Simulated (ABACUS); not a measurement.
# NbAl3 (I4/mmm) in ABACUS: equation of state

How stiff is NbAl3 in PBE, and what volume does it want? The cell is scaled to several volumes.

Program: ABACUS 3.10.1. These are calculated values, not measurements. Logs are shortened: lines on timing, memory, paths and dates and some standing lists are left out, and cuts for length are marked.

### Step 1. Starting point

The structure is tetragonal, space group I4/mmm (No. 139). Conventional cell: a = 3.834 Å, b = 3.834 Å, c = 8.585 Å, α = 90.00°, β = 90.00°, γ = 90.00°. Nb (site symmetry 4/mmm) is surrounded by 12 Al at 2.71 to 2.88 Å. Around Al (site symmetry -4m2) lie 8 Al at 2.71 to 2.88 Å and 4 Nb at 2.88 Å. Al (site symmetry 4/mmm) is surrounded by 4 Nb at 2.71 Å and 8 Al at 2.88 Å.

The cell comes from a database or a generator and needn't be the stable form of this composition.

### Step 2. Equation of state, PBE, 14.83 Å³/atom (volume scaled by 0.94)

File INPUT:

```
INPUT_PARAMETERS
suffix              NbAl3
calculation         scf
basis_type          pw
pseudo_dir          ./
symmetry            1
dft_functional      pbe
ecutwfc             82
pseudo_rcut         10
nspin               1
nbands              15
ks_solver           dav
smearing_method     fd
smearing_sigma      0.00367493
scf_thr             1e-08
scf_nmax            100
mixing_type         broyden
mixing_beta         0.7
cal_force           1
cal_stress          1
kpar                4
```

File STRU:

```
ATOMIC_SPECIES
Nb 92.9064 Nb.upf
Al 26.9815 Al.upf

LATTICE_CONSTANT
1.8897261246

LATTICE_VECTORS
-1.8778498417 1.8778498417 4.2048247388
1.8778498417 -1.8778498417 4.2048247388
1.8778498417 1.8778498417 -4.2048247388

ATOMIC_POSITIONS
Direct

Nb
0.0
1
0.0000000000 0.0000000000 0.0000000000 1 1 1

Al
0.0
3
0.2500000000 0.7500000000 0.5000000000 1 1 1
0.7500000000 0.2500000000 0.5000000000 1 1 1
0.5000000000 0.5000000000 0.0000000000 1 1 1
```

File KPT:

```
K_POINTS
0
Gamma
10 10 10 0 0 0
```

Potentials or basis: PseudoDojo NC SR 0.4.1 PBE standard, plane waves.

The run is started by

```bash
$ OMP_NUM_THREADS=1 mpirun -np 4 abacus > log
```

running log:

```text
ABACUS v3.10.1

               Atomic-orbital Based Ab-initio Computation at UStc

 ------------------------------------------------------------------------------------

 READING GENERAL INFORMATION
                           global_out_dir = OUT.NbAl3/
                           global_in_card = INPUT
                               pseudo_dir = ./
                              orbital_dir =
                                    DSIZE = 4
                                    GSIZE = 1

 READING UNITCELL INFORMATION
                                    ntype = 2
                  lattice constant (Bohr) = 1.88973
              lattice constant (Angstrom) = 1

 READING ATOM TYPE 1
                               atom label = Nb
                      L=0, number of zeta = 1
                      L=1, number of zeta = 1
                      L=2, number of zeta = 1
             number of atom for this type = 1

 READING ATOM TYPE 2
                               atom label = Al
                      L=0, number of zeta = 1
                      L=1, number of zeta = 1
                      L=2, number of zeta = 1
             number of atom for this type = 3

                        TOTAL ATOM NUMBER = 4
DIRECT COORDINATES
    atom                   x                   y                   z     mag                  vx                  vy                  vz
taud_Nb1            0.0000000000        0.0000000000        0.0000000000  0.0000        0.0000000000        0.0000000000        0.0000000000
taud_Al1            0.2500000000        0.7500000000        0.5000000000  0.0000        0.0000000000        0.0000000000        0.0000000000
taud_Al2            0.7500000000        0.2500000000        0.5000000000  0.0000        0.0000000000        0.0000000000        0.0000000000
taud_Al3            0.5000000000        0.5000000000        0.0000000000  0.0000        0.0000000000        0.0000000000        0.0000000000

                          Volume (Bohr^3) = 400.245
                             Volume (A^3) = 59.3102

 Lattice vectors: (Cartesian coordinate: in unit of a_0)
             -1.87785            +1.87785            +4.20482
             +1.87785            -1.87785            +4.20482
             +1.87785            +1.87785            -4.20482
 Reciprocal vectors: (Cartesian coordinate: in unit of 2 pi/a_0)
                   +0           +0.266262           +0.118911
            +0.266262                  +0           +0.118911
            +0.266262           +0.266262                  +0
 The esolver type has been set to : ksdft_pw

                PAO radial cut off (Bohr) = 10

 Read in pseudopotential file is Nb.upf
                     pseudopotential type = NC
          exchange-correlation functional = PBE
                 nonlocal core correction = 1
                        valence electrons = 13
                                     lmax = 2
                           number of zeta = 4
                     number of projectors = 6
                           L of projector = 0
[... 5 lines left out ...]
                PAO radial cut off (Bohr) = 10

 Read in pseudopotential file is Al.upf
                     pseudopotential type = NC
          exchange-correlation functional = PBE
                 nonlocal core correction = 1
                        valence electrons = 3
                                     lmax = 2
                           number of zeta = 2
                     number of projectors = 6
                           L of projector = 0
                           L of projector = 0
                           L of projector = 1
                           L of projector = 1
                           L of projector = 2
                           L of projector = 2
     initial pseudo atomic orbital number = 22

 SETUP THE ELECTRONS NUMBER
            electron number of element Nb = 13
      total electron number of element Nb = 13
            electron number of element Al = 3
      total electron number of element Al = 9
            AUTOSET number of electrons:  = 22
                           occupied bands = 11
                                   NBANDS = 15
                                   NLOCAL = 36

%%%%%%%%%%%%%%%%%%%%%%%%%%%%%%%%%%%%%%%%%%%%%%%%%%%%%%%%%%%%%%%%%%%%%%%%%%%%%%%%%%%%%%%%%%%%%%%%%%%%%%%%%%
 Warning: the number of valence electrons in pseudopotential > 5 for Nb: [Kr] 4d4 5s1
 Pseudopotentials with additional electrons can yield (more) accurate outcomes, but may be less efficient.
 If you're confident that your chosen pseudopotential is appropriate, you can safely ignore this warning.
%%%%%%%%%%%%%%%%%%%%%%%%%%%%%%%%%%%%%%%%%%%%%%%%%%%%%%%%%%%%%%%%%%%%%%%%%%%%%%%%%%%%%%%%%%%%%%%%%%%%%%%%%%

 SETUP THE PLANE WAVE BASIS
 energy cutoff for charge/potential (unit:Ry) = 328
            fft grid for charge/potential = [ 60, 60, 60 ]
                        fft grid division = [ 1, 1, 1 ]
        big fft grid for charge/potential = [ 60, 60, 60 ]
                                     nbxx = 216000
                                     nrxx = 216000

 SETUP PLANE WAVES FOR CHARGE/POTENTIAL
                    number of plane waves = 40133
                         number of sticks = 2077

 PARALLEL PW FOR CHARGE/POTENTIAL
     PROC   COLUMNS(POT)             PW
        1           2077          40133
 --------------- sum -------------------
        1           2077          40133
                            number of |g| = 2441
                                  max |g| = 29.6685
                                  min |g| = 0

----------- Double Check Mixing Parameters Begin ------------
mixing_type: broyden
mixing_beta: 0.7
mixing_gg0: 1
mixing_gg0_min: 0.1
mixing_ndim: 8
----------- Double Check Mixing Parameters End ------------

 LATTICE VECTORS: (CARTESIAN COORDINATE: IN UNIT OF A0)
             -1.87785            +1.87785            +4.20482
[... 23 lines left out ...]
                   SPACE GROUP OPERATIONS = 16
                              POINT GROUP = D_4h
               POINT GROUP IN SPACE GROUP = D_4h

 SETUP K-POINTS
                                    nspin = 1
                   Input type of k points = Monkhorst-Pack(Gamma)
                                   nkstot = 1000
                       right hand lattice = 1
(for reciprocal lattice: )
                             BRAVAIS TYPE = 6
                     BRAVAIS LATTICE NAME = 06. Tetrogonal I (body-centered)
                                    ibrav = 6
                       right hand lattice = 1
(for k-lattice: )
                             BRAVAIS TYPE = 6
                     BRAVAIS LATTICE NAME = 06. Tetrogonal I (body-centered)
                                    ibrav = 6
                       right hand lattice = 1
                        ROTATION MATRICES = 16
                               nkstot_ibz = 102
K-POINTS REDUCTION ACCORDING TO SYMMETRY
     IBZ    DIRECT_X    DIRECT_Y    DIRECT_Z  WEIGHT  ibz2bz
       1  0.00000000  0.00000000  0.00000000  0.0010       0
       2 -0.10000000  0.00000000  0.10000000  0.0080       1
       3 -0.20000000  0.00000000  0.20000000  0.0080       2
       4 -0.30000000  0.00000000  0.30000000  0.0080       3
       5 -0.40000000  0.00000000  0.40000000  0.0080       4
       6  0.50000000  0.00000000  0.50000000  0.0040       5
[... 22 lines left out ...]
      29  0.50000000  0.40000000  0.10000000  0.0160      45
      30 -0.40000000  0.40000000  0.00000000  0.0040      46
[... 72 further k points ...]

                               nkstot now = 102
[... K-POINTS DIRECT COORDINATES: 102 rows ...]

           k-point number in this process = 26
       minimum distributed K point number = 25
[... stars of the k points ...]

[... K-POINTS CARTESIAN COORDINATES: 26 rows ...]

[... K-POINTS DIRECT COORDINATES: 26 rows ...]

 SETUP PLANE WAVES FOR WAVE FUNCTIONS
     energy cutoff for wavefunc (unit:Ry) = 82
              fft grid for wave functions = [ 60, 60, 60 ]
                    number of plane waves = 6853
                         number of sticks = 641

 PARALLEL PW FOR WAVE FUNCTIONS
     PROC   COLUMNS(POT)             PW
        1            641           6853
 --------------- sum -------------------
        1            641           6853

 SETUP NONLOCAL PSEUDOPOTENTIALS IN PLANE WAVE BASIS
 Nb non-local projectors:
 projector 1 L=0
 projector 2 L=0
 projector 3 L=1
 projector 4 L=1
 projector 5 L=2
 projector 6 L=2
 Al non-local projectors:
 projector 1 L=0
 projector 2 L=0
 projector 3 L=1
 projector 4 L=1
 projector 5 L=2
 projector 6 L=2
      TOTAL NUMBER OF NONLOCAL PROJECTORS = 72

 Init Non-Local PseudoPotential table :
 Init Non-Local-Pseudopotential done.

                                     npwx = 5039

 Make real space PAO into reciprocal space.
       max mesh points in Pseudopotential = 1001
     dq(describe PAO in reciprocal space) = 0.01
                                    max q = 1091

 number of pseudo atomic orbitals for Nb is 4
WARNING: norm of atomic wavefunction # 3 of atomic type Nb is 0.999884, renormalized
WARNING: norm of atomic wavefunction # 4 of atomic type Nb is 0.999302, renormalized

 number of pseudo atomic orbitals for Al is 2
WARNING: norm of atomic wavefunction # 1 of atomic type Al is 0.99999, renormalized
WARNING: norm of atomic wavefunction # 2 of atomic type Al is 0.998797, renormalized

 -------------------------------------------
 SELF-CONSISTENT
 -------------------------------------------
                                 init_chg = atomic

 PW ALGORITHM --------------- ION=   1  ELEC=   1--------------------------------
 Notice: Threshold on eigenvalues was too large.
 hsover_error=0.22 > DRHO=0.187464
 Origin diag ethr = 0.01
 New diag ethr = 0.000852109

 Density error is 0.188660026229
                          Error Threshold = 0.000852108661495
----------------------------------------------------------
     Energy           Rydberg                 eV
----------------------------------------------------------
 E_KohnSham     -138.5233775084      -1884.7072403190
 E_Harris       -142.0876640969      -1933.2018472277
 E_Fermi        0.9402080781         12.7921871676
----------------------------------------------------------
[... 75 lines left out ...]
 Density error is 2.06958519843e-09
                          Error Threshold = 3.85642774749e-10
----------------------------------------------------------
     Energy           Rydberg                 eV
----------------------------------------------------------
 E_KohnSham     -138.5913486516      -1885.6320351667
 E_KS(sigma->0) -138.5912128706      -1885.6301877713
 E_Harris       -138.5909416642      -1885.6264978184
 E_band         -5.6155979033        -76.4041291623
 E_one_elec     -35.8469308731       -487.7225156861
 E_Hartree      28.4840035616        387.5447502905
 E_xc           -32.9936416531       -448.9015242520
 E_Ewald        -98.2345081251       -1336.5490507282
 E_entropy(-TS) -0.0002715620        -0.0036947909
 E_descf        0.0000000000         0.0000000000
 E_exx          0.0000000000         0.0000000000
 E_Fermi        0.9013512864         12.2635133951
----------------------------------------------------------

 charge density convergence is achieved
 final etot is -1885.6320352 eV
 EFERMI = 12.263513395 eV

 STATE ENERGY(eV) AND OCCUPATIONS    NSPIN == 1
 1/26 kpoint (Cartesian) = 0.0000 0.0000 0.0000 (5015 pws)
       1       -42.0964     0.00200000
       2       -18.3103     0.00200000
       3       -18.3103     0.00200000
       4       -18.1647     0.00200000
       5        1.49715     0.00200000
       6        8.33692     0.00200000
       7        9.34021     0.00200000
       8        9.38458     0.00200000
       9        10.0535     0.00200000
      10        10.0535     0.00200000
      11        12.3325    0.000402102
      12        14.0303    9.00981e-19
      13        14.0303    9.00981e-19
      14        14.4946    8.35427e-23
      15        14.5569    2.40463e-23
[... 71 lines left out ...]
       2       -18.4007     0.00800000
       3       -18.3042     0.00800000
       4       -18.1610     0.00800000
       5        4.59126     0.00800000
       6        4.60440     0.00800000
       7        7.68938     0.00800000
       8        9.25600     0.00800000
       9        10.0295     0.00800000
      10        10.9186     0.00800000
      11        11.9079     0.00799349
      12        13.9873    8.52358e-18
      13        14.1704    2.18708e-19
      14        15.1683    4.69910e-28
      15        15.3229    2.13691e-29

[... levels at 20 further k points ...]

------------------------------------------------------------------------------------------
 TOTAL-FORCE (eV/Angstrom)
------------------------------------------------------------------------------------------
                       Nb1         0.0000000000         0.0000000000         0.0000000000
                       Al1         0.0000000000         0.0000000000         0.0000000000
                       Al2         0.0000000000         0.0000000000         0.0000000000
                       Al3         0.0000000000         0.0000000000         0.0000000000
------------------------------------------------------------------------------------------

----------------------------------------------------------------
 TOTAL-STRESS (KBAR)
----------------------------------------------------------------
       112.7155072882         0.0000000000         0.0000000000
         0.0000000000       112.7155072882        -0.0000000000
         0.0000000000         0.0000000000       109.2895454926
----------------------------------------------------------------
 TOTAL-PRESSURE: 111.573520 KBAR

 --------------------------------------------
 !FINAL_ETOT_IS -1885.6320351666813622 eV
 --------------------------------------------
```

It took 60 s on 4 MPI ranks of Intel Xeon Platinum 8488C (Sapphire Rapids), shared host; peak memory 0.6 GiB.

What came out:

```
Free energy            : -1885.6320 eV
Pressure               : 11.2 GPa
Band gap on the k mesh : none (metal or under the smearing width)
```

Caveat: there are fewer bands than atomic start orbitals, so a level may be missed at k points of high symmetry.

### Step 3. Equation of state, PBE, 15.14 Å³/atom (volume scaled by 0.96)

INPUT is that of step 2.

Changes to STRU since step 2:

```diff
@@ -8,5 +8,5 @@
 LATTICE_VECTORS
--1.8778498417 1.8778498417 4.2048247388
-1.8778498417 -1.8778498417 4.2048247388
-1.8778498417 1.8778498417 -4.2048247388
+-1.8910745721 1.8910745721 4.2344371563
+1.8910745721 -1.8910745721 4.2344371563
+1.8910745721 1.8910745721 -4.2344371563
```

KPT is that of step 2.

Potentials or basis: PseudoDojo NC SR 0.4.1 PBE standard, plane waves.

The run is started by

```bash
$ OMP_NUM_THREADS=1 mpirun -np 4 abacus > log
```

Wall time 55 s (4 MPI ranks of Intel Xeon Platinum 8488C (Sapphire Rapids), shared host); peak memory 0.64 GiB.

The run converged. Its results:

| Property | Result |
| --- | --- |
| Free energy | -1885.7062 eV |
| Pressure | 7.7 GPa |
| Band gap on the k mesh | none (metal or under the smearing width) |

Caveat: there are fewer bands than atomic start orbitals, so a level may be missed at k points of high symmetry.

### Step 4. Equation of state, PBE, 15.46 Å³/atom (volume scaled by 0.98)

INPUT is that of step 3.

Changes to STRU since step 3:

```diff
@@ -8,5 +8,5 @@
 LATTICE_VECTORS
--1.8910745721 1.8910745721 4.2344371563
-1.8910745721 -1.8910745721 4.2344371563
-1.8910745721 1.8910745721 -4.2344371563
+-1.9041168778 1.9041168778 4.2636410940
+1.9041168778 -1.9041168778 4.2636410940
+1.9041168778 1.9041168778 -4.2636410940
```

KPT is that of step 3.

The run is started by

```bash
$ OMP_NUM_THREADS=1 mpirun -np 4 abacus > log
```

It took 57 s on 4 MPI ranks of Intel Xeon Platinum 8488C (Sapphire Rapids), shared host; peak memory 0.64 GiB.

Results (log left out):

| Item | Value |
| --- | --- |
| Free energy | -1885.7546 eV |
| Pressure | 4.6 GPa |
| Band gap on the k mesh | none (metal or under the smearing width) |

Caveat: there are fewer bands than atomic start orbitals, so a level may be missed at k points of high symmetry.

### Step 5. Equation of state, PBE, 15.77 Å³/atom

INPUT is that of step 4.

Changes to STRU since step 4:

```diff
@@ -8,5 +8,5 @@
 LATTICE_VECTORS
--1.9041168778 1.9041168778 4.2636410940
-1.9041168778 -1.9041168778 4.2636410940
-1.9041168778 1.9041168778 -4.2636410940
+-1.9169829227 1.9169829227 4.2924503537
+1.9169829227 -1.9169829227 4.2924503537
+1.9169829227 1.9169829227 -4.2924503537
```

KPT is that of step 4.

The run is started by

```bash
$ OMP_NUM_THREADS=1 mpirun -np 4 abacus > log
```

Wall time 57 s (4 MPI ranks of Intel Xeon Platinum 8488C (Sapphire Rapids), shared host); peak memory 0.64 GiB.

Results (log left out):

```yaml
Free_energy: -1885.7797 eV
Pressure: 1.8 GPa
Band_gap_on_the_k_mesh: none (metal or under the smearing width)
```

Caveat: there are fewer bands than atomic start orbitals, so a level may be missed at k points of high symmetry.

### Step 6. Equation of state, PBE, 16.09 Å³/atom (volume scaled by 1.02)

INPUT is that of step 5.

Changes to STRU since step 5:

```diff
@@ -8,5 +8,5 @@
 LATTICE_VECTORS
--1.9169829227 1.9169829227 4.2924503537
-1.9169829227 -1.9169829227 4.2924503537
-1.9169829227 1.9169829227 -4.2924503537
+-1.9296785438 1.9296785438 4.3208780057
+1.9296785438 -1.9296785438 4.3208780057
+1.9296785438 1.9296785438 -4.3208780057
```

KPT is that of step 5.

Potentials or basis: PseudoDojo NC SR 0.4.1 PBE standard, plane waves.

The run is started by

```bash
$ OMP_NUM_THREADS=1 mpirun -np 4 abacus > log
```

Run time: 52 s. Hardware: 4 MPI ranks of Intel Xeon Platinum 8488C (Sapphire Rapids), shared host; peak memory 0.64 GiB.

It converged, with:

* Free energy: -1885.7837 eV
* Pressure: -0.8 GPa
* Band gap on the k mesh: none (metal or under the smearing width)

Caveat: there are fewer bands than atomic start orbitals, so a level may be missed at k points of high symmetry.

(Continued in part 2 of 2.)
